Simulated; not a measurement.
The system is RuN.

```
Ru N
1.0
     0.00000    2.28214    2.28214
     2.28214    0.00000    2.28214
     2.28214    2.28214    0.00000
Ru N
1 1
Direct
  0.00000 0.00000 0.00000
  0.25000 0.25000 0.25000
```

The cell comes from a database or a generator and needn't be the stable form of this composition.

Base run:

| Property | Result |
| --- | --- |
| Program | unnamed code |
| Functional | PBEsol |
| Potentials or basis | all-electron LAPW, scalar-relativistic |
| Cutoff | 409 eV (chosen from the basis error) |
| Basis error allowed | 0.001 eV/atom |
| k mesh | 10 × 10 × 10 |
| Occupations | gaussian, width 0.05 eV |
| Spin | no spin polarisation |

Its results: band gap on the k mesh none (metal or under the smearing width); pressure -11.4 GPa.

The run is repeated on the same cell with these changes: functional from PBEsol to PBE. What comes out?

Band gap on the k mesh none (metal or under the smearing width); pressure -2.9 GPa.

PBE binds less tightly than PBEsol, so the same cell stands under more pressure.

Wall time of the runs with 2 atoms in the input: PBE single point, 16 s; PBEsol single point, 16 s. They ran on one thread of Intel Xeon at 2.7 GHz. The times give a sense of scale, and aren't a controlled comparison. The hosts were shared, so the times are rough. The program was a development build.
